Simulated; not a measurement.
**BaO2: course of a relaxation**

These are results of an electronic-structure code, DFT PBE, scalar-relativistic, plane waves, PAW, not measurements. (420 eV cutoff, 10×10×10 k-mesh, Gaussian smearing of 0.02 eV, no spin polarisation)

What was changed: relaxed at 30 GPa.

Other phases may be more stable at this pressure.

Input:

```yaml
crystal:
  lattice:
    - [-1.7790496759, 1.7790496759, 3.1848756433]
    - [1.7790496759, -1.7790496759, 3.1848756433]
    - [1.7790496759, 1.7790496759, -3.1848756433]
  atoms:
    - { symbol: Ba, position: [0.0, 0.0, 0.0] }
    - { symbol: O, position: [0.3876473686, 0.3876473686, 0.0] }
    - { symbol: O, position: [0.6123526314, 0.6123526314, 0.0] }
basis:
  ecutwfc: 420
kpoints:
  mp_grid: { grid: [10, 10, 10] }
hamiltonian:
  xc: pbe
scf:
  occupations: { method: gaussian, width: 0.02 }
output:
  forces: true
  stress: true
  eigenvalues: true
relax:
  adjacent_minimum: "off"
  f_tol: 0.008
  max_steps: 50
  cell: { stress_tol: 0.08, p_target: 30.0 }
```

F is the free energy. Steps run on the plane waves of an earlier cell, but the last one, and at times one on the way, on a freshly chosen basis, so a repeated geometry can differ a little in energy. The relaxation lowers the enthalpy F + PV at the target pressure, so F itself can rise.

At step 2 F + PV rises: a step can overshoot before the optimiser corrects it.

Steps:

| step | F − F(1) (eV) | largest force component (eV/Å) | V (Å³/atom) | P (GPa) |
| --- | --- | --- | --- | --- |
| 1 | 0.0000 | 0.768 | 13.440 | 28.64 |
| 2 | 0.3377 | 0.270 | 12.852 | 37.18 |
| 3 | 0.0844 | 0.204 | 13.263 | 30.47 |
| 4 | 0.0766 | 0.001 | 13.276 | 30.01 |
| 5 | 0.0757 | 0.003 | 13.278 | 29.99 |
| 6 | 0.0775 | 0.003 | 13.278 | 29.91 |
| 7 | 0.0810 | 0.000 | 13.271 | 30.00 |
| 8 | 0.0810 | 0.000 | 13.271 | 30.00 |

Relaxed structure:

```
CELL_PARAMETERS angstrom
-1.77102 1.77102 3.17341
1.77102 -1.77102 3.17341
1.77102 1.77102 -3.17341
ATOMIC_POSITIONS crystal
Ba 0.00000 0.00000 0.00000
O 0.38526 0.38526 0.00000
O 0.61474 0.61474 0.00000
```

It takes space group I4/mmm (No. 139, tetragonal). Conventional cell: a = 3.542 Å, b = 3.542 Å, c = 6.347 Å, α = 90.00°, β = 90.00°, γ = 90.00°. Ba (site symmetry 4/mmm) is surrounded by 10 O at 2.45 to 2.61 Å. Around O (site symmetry 4mm) lie 1 O at 1.46 Å.

The run converged. The run took roughly 19 core-seconds.